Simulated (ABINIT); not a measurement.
Si, 6 atoms in the cell. The structure is cubic, space group Im-3m (No. 229). Conventional cell: a = 6.672 Å, b = 6.672 Å, c = 6.672 Å, α = 90.00°, β = 90.00°, γ = 90.00°. Around Si (site symmetry -4m2) lie 4 Si at 2.36 Å. This isn't the form of Si at room conditions, which is diamond.

* Program: ABINIT 10.8.3 (patched build)
* Task: single point
* Functional: PBE
* Potentials or basis: JTH PAW PBE v2.0
* Cutoff: 408 eV
* k mesh: 6 × 6 × 6
* Occupations: fermi-dirac, width 0.05 eV
* Spin: no spin polarisation
* Fine-grid cutoff: 816.342 eV

Potentials or basis: JTH PAW PBE v2.0.

The run is started by

```console
$ abinit run.abi > log 2>&1
```

Hardware: 1 thread of Arm Neoverse V1, with other jobs on the host.

Problem. Estimate the wall time of this run.

Solution. Run time: 53 s on 1 thread of Arm Neoverse V1, on a shared host, peak memory 0.14 GiB. Counts: scf iterations 20, mpi ranks 1, k points 16, bands 16, plane waves 2814.
